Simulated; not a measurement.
# ZrPt$_{3}$ under pressure

Computed with an electronic-structure code, DFT PBEsol, scalar-relativistic, plane waves, PAW. Run with 420 eV cutoff, 10×10×10 k-mesh, Gaussian smearing of 0.10 eV, no spin polarisation.

The relaxed crystal:

```xyz
4
Lattice="3.9970 0.0000 0.0000 0.0000 3.9970 0.0000 0.0000 0.0000 3.9970" Properties=species:S:1:pos:R:3 pbc="T T T"
Zr    0.0000    0.0000    0.0000
Pt    0.0000    1.9985    1.9985
Pt    1.9985    0.0000    1.9985
Pt    1.9985    1.9985    0.0000
```

Cell and atoms are relaxed at each pressure within the symmetry of the start, at zero temperature, so transitions that lower the symmetry aren't seen. The k-mesh given is that at zero pressure and may differ at others. a, b and c are the lengths of the cell vectors above.

Spin–orbit coupling is left out, which can shift energies with elements as heavy as these.

```tsv
P (GPa)	V (Å³/atom)	V/V0	a (Å)	b (Å)	c (Å)
-3	16.16	1.012	4.013	4.013	4.013
0	15.96	1.000	3.997	3.997	3.997
3	15.78	0.988	3.981	3.981	3.981
8	15.49	0.971	3.957	3.957	3.957
15	15.14	0.948	3.927	3.927	3.927
30	14.51	0.909	3.872	3.872	3.872
60	13.58	0.851	3.787	3.787	3.787
```

**Question.** What bulk modulus and pressure derivative fit these points?

**Answer.** A third-order Birch–Murnaghan fit gives B0 = 250 GPa and B0' = 4.8.

Timing: 7 of the runs behind this (inputs of 4 atoms) took 26 to 39 s of wall time each (median 35 s), on one thread of Arm Neoverse V1 or Arm Neoverse V2. Of these: PBEsol cell relaxation, 35 s. Launch command: `dft run input.yaml --threads 1 --pin off --max-ram 2560MiB --backend cpu --events-out ev --progress --plain --runs-dir out`. The hosts were shared, and the program was a development build.
